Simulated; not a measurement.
Crystal: FeO2.

```xyz
3
Lattice="1.4959 0.8636 4.9211 -1.4959 0.8636 4.9211 0.0000 -1.7273 4.9211" Properties=species:S:1:pos:R:3 pbc="T T T"
Fe    0.0000    0.0000    7.3817
O     0.0000    0.0000    3.4264
O     0.0000    0.0000   11.3371
```

The cell comes from a database or a generator and needn't be the stable form of this composition.

Base run:

```yaml
Program: an electronic-structure code
Functional: PBE
Potentials_or_basis: built-in PAW
Cutoff: "420 eV (not typed: the program's choice for these potentials)"
k_mesh: 10 × 10 × 10
Occupations: fermi-dirac, width 0.05 eV
Spin: collinear spin, ferromagnetic start
Starting_moments: "[3.0, 0.0, 0.0] μB"
```

Its results: band gap on the k mesh none (metal or under the smearing width); pressure -19.3 GPa; net moment 2.00 μB per cell; site moments Fe +1.75; O +0.04 μB; largest force 1.290 eV/Å.

Task: The run is repeated on the same cell with these changes: functional from PBE to revPBE. What comes out?

Result: Band gap on the k mesh none (metal or under the smearing width); pressure -16.3 GPa; net moment 2.00 μB per cell; site moments Fe +1.76; O +0.03 μB; largest force 1.122 eV/Å.

revPBE binds less tightly than PBE, so the same cell stands under more pressure.

Caveats: so large a pressure means that the cell lies far from this level's equilibrium, or that cutoff or potentials fall short; a cell with one magnetic atom can't hold antiferromagnetic order, which such compounds often take; semilocal functionals often make such compounds metallic where correlation or magnetic order opens a gap, which also shifts bond lengths; forces of over 1 eV/Å show positions far from the minimum, so gaps and moduli don't describe the material at rest; the PAW data sets come from PBE, with cores solved anew for the run's functional, which leaves a small shift of forces and pressure (some runs).

Wall-clock times with 3 atoms in the input: PBE band structure, 25 s; revPBE band structure, 28 s. They ran on 2 threads of Intel Xeon at 2.5 GHz (Skylake/Cascade Lake). Launch command: `dft run input.yaml --threads 2 --pin off --max-ram 5632MiB --backend cpu --events-out ev --progress --plain --runs-dir out`. The times give a sense of scale, and aren't a controlled comparison. The hosts were shared, so the times are rough. The program was a development build.
